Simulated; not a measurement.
## BiO: the effect of functional

Crystal: BiO.

```
Bi O
1.0
     1.99990    1.15464    3.12233
    -1.99990    1.15464    3.12233
     0.00000   -2.30928    3.12233
Bi O
1 1
Cartesian
  0.0000 0.0000 0.0681
  0.0000 0.0000 2.5078
```

The cell comes from a database or a generator and needn't be the stable form of this composition.

Alike in all runs:

| Item | Value |
| --- | --- |
| Program | unnamed code |
| Task | projected density of states |
| Potentials or basis | built-in PAW |
| k mesh | 5 × 5 × 5 |
| Occupations | fermi-dirac, width 0.05 eV |
| Spin | no spin polarisation |

**Question.** One run gave: pressure -2.1 GPa. Which functional did it use?
A. r2SCAN
B. r2SCAN0
C. LDA
D. RPBE
E. BLYP

**Answer.** A.

```csv
functional,cutoff,pressure (GPa)
LDA,420 eV (not typed: the program's choice for these potentials),-5.1
PBE,420 eV (not typed: the program's choice for these potentials),0.4
PBEsol,420 eV (not typed: the program's choice for these potentials),-3.0
RPBE,420 eV (not typed: the program's choice for these potentials),2.4
revPBE,420 eV (not typed: the program's choice for these potentials),1.9
BLYP,420 eV (not typed: the program's choice for these potentials),4.0
r2SCAN,500 eV (not typed: the program's choice for these potentials),-2.1
HSE06,420 eV (not typed: the program's choice for these potentials),-2.9
PBE0,420 eV (not typed: the program's choice for these potentials),-3.1
r2SCAN0,500 eV (not typed: the program's choice for these potentials),-4.3
```

Caveats: all runs use coarse meshes; spin-orbit coupling is left out, which moves the levels of the heavy elements; an odd number of electrons without spin polarisation forces a metal; a magnetic or distorted state may lie lower; the PAW data sets come from PBE, with cores solved anew for the run's functional, which leaves a small shift of forces and pressure (some runs); the thresholds are loose for stress (some runs).

Run times: 10 timed runs behind this (inputs of 2 atoms) took 2.9 to 34 s of wall time each (median 3.1 s), on 2 threads of Arm Neoverse V1. Launch command: `dft run input.yaml --threads 2 --pin off --max-ram 5632MiB --backend cpu --events-out ev --progress --plain --runs-dir out`. The hosts were shared, so the times are rough. The program was a development build.
